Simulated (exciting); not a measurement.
A run of exciting sodium is set up as follows.

The input input.xml:

```xml
<input>
  <title>AgI</title>
  <structure speciespath="./" tshift="false">
    <crystal scale="1">
      <basevect>0.000000000000 6.116098602351 6.116098602351</basevect>
      <basevect>6.116098602351 0.000000000000 6.116098602351</basevect>
      <basevect>6.116098602351 6.116098602351 0.000000000000</basevect>
    </crystal>
    <species speciesfile="I.xml" rmt="2.3">
      <atom coord="0.750000000000 0.750000000000 0.750000000000"/>
    </species>
    <species speciesfile="Ag.xml" rmt="2.3">
      <atom coord="0.000000000000 0.000000000000 0.000000000000"/>
    </species>
  </structure>
  <groundstate do="fromscratch" ngridk="7 7 7" rgkmax="9" gmaxvr="14" lmaxapw="10" lmaxmat="10" lmaxvr="8" xctype="LDA_PW" stype="Gaussian" swidth="0.00367493" nempty="14" ValenceRelativity="iora*" epsengy="1e-05" epspot="1e-05" maxscl="60" tforce="true" outputlevel="normal"/>
  <properties>
    <chargedensityplot>
      <plot3d>
        <box grid="23 23 23">
          <origin coord="0 0 0"/>
          <point coord="1 0 0"/>
          <point coord="0 1 0"/>
          <point coord="0 0 1"/>
        </box>
      </plot3d>
    </chargedensityplot>
    <elfplot>
      <plot3d>
        <box grid="23 23 23">
          <origin coord="0 0 0"/>
          <point coord="1 0 0"/>
          <point coord="0 1 0"/>
          <point coord="0 0 1"/>
        </box>
      </plot3d>
    </elfplot>
    <exccplot>
      <plot3d>
        <box grid="23 23 23">
          <origin coord="0 0 0"/>
          <point coord="1 0 0"/>
          <point coord="0 1 0"/>
          <point coord="0 0 1"/>
        </box>
      </plot3d>
    </exccplot>
  </properties>
</input>
```

Potentials or basis: all-electron LAPW+lo, shipped species files, valence relativity iora*.

Launch:

```bash
$ OMP_NUM_THREADS=1 exciting_smp
```

Question: Predict the band gap on the k mesh.

Answer: 1.06 eV, direct.

Caveat: spin-orbit coupling is left out, which moves the levels of the heavy elements. LDA gaps usually lie below the measured ones, often by a third to a half.

Cost: the LDA single point behind this (2 atoms in its input) took 3.5 min on one thread of Arm Neoverse V2. The host was shared with other jobs, which can slow a run.
